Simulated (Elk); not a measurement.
PrPd3: computed DOS

```yaml
crystal:
  lattice:
    - [4.13830, 0.00000, 0.00000]
    - [0.00000, 4.13830, 0.00000]
    - [0.00000, 0.00000, 4.13830]
  atoms:
    - { symbol: Pr, position: [0.00000, 0.00000, 0.00000] }
    - { symbol: Pd, position: [0.00000, 0.50000, 0.50000] }
    - { symbol: Pd, position: [0.50000, 0.00000, 0.50000] }
    - { symbol: Pd, position: [0.50000, 0.50000, 0.00000] }
```

The cell comes from COD entry 1523654, which wasn't checked; take it as a given geometry.

Semilocal functionals without a Hubbard term describe localised f shells poorly; where the shell is localised, the real material differs.

Runs of this kind can end on a higher state of the open shell or of the magnetic order, so this needn't be the ground state of the method.

No spin–orbit coupling, which matters for the heavy atoms here.

All numbers below come from DFT, PBE, all-electron APW+lo, Dirac cores, scalar-relativistic bands in Elk 11.2.3 with local patches.

The runs use a Γ-centred 8×8×8 k mesh, Fermi–Dirac smearing of 0.0272 eV, R·Kmax = 8 on the mean sphere radius, lmax = 10, spin-polarised from start moments Pr1 up, ending with a cell moment of 1.81 μB; no run of a second program bears this one out, and levels, gaps and moments can depend on Elk's basis and start.

Problem. Which of the resolved shells contributes most within 0.3 eV of the Fermi level?

Solution. Pr f, with 81 % of all states there; Pd d follows with 8 %.

Problem. Where is the centre of the filled Pd d states between -15 eV and the top of the filled states?

Solution. -2.71 eV from the Fermi level.

Problem. Tabulate the density of states.

Solution. States per eV and cell, averaged over 0.6 eV, from -5.5 to 3.5 eV, with energies (bin centres) from the Fermi level; empty bins are left out. The partial columns, the largest 3 alone, are parts inside the muffin-tin spheres by angular momentum, or the part between the spheres (interstitial), summed over atoms of an element and both spins.
| E (eV) | spin-up | spin-down | Pd d | Pr f | interstitial |
| --- | --- | --- | --- | --- | --- |
| -5.3 | 0.19 | 0.17 | 0.07 | 0.00 | 0.16 |
| -4.8 | 1.46 | 1.36 | 1.44 | 0.01 | 0.84 |
| -4.2 | 4.54 | 4.51 | 5.82 | 0.06 | 2.10 |
| -3.6 | 4.27 | 4.38 | 6.22 | 0.08 | 1.67 |
| -3.0 | 3.52 | 3.48 | 5.44 | 0.07 | 1.03 |
| -2.4 | 6.43 | 6.27 | 10.22 | 0.25 | 1.45 |
| -1.9 | 4.31 | 4.54 | 6.96 | 0.23 | 1.04 |
| -1.3 | 2.02 | 2.02 | 3.39 | 0.08 | 0.37 |
| -0.7 | 1.85 | 1.62 | 2.27 | 0.21 | 0.55 |
| -0.1 | 4.84 | 0.55 | 0.50 | 4.10 | 0.44 |
| 0.5 | 6.72 | 0.37 | 0.37 | 6.15 | 0.34 |
| 1.0 | 1.11 | 4.33 | 0.21 | 4.80 | 0.26 |
| 1.6 | 0.81 | 7.67 | 0.66 | 6.65 | 0.57 |
| 2.2 | 3.08 | 2.94 | 1.64 | 0.53 | 1.58 |
| 2.8 | 1.79 | 2.21 | 0.84 | 0.14 | 1.21 |
| 3.3 | 0.63 | 0.95 | 0.29 | 0.07 | 0.46 |

Timing: the Elk run behind this (4 atoms in its input) took 10 min (wall time) on one thread of Arm Neoverse V1. The command was `OMP_NUM_THREADS=1 elk`. The host was shared with other jobs.
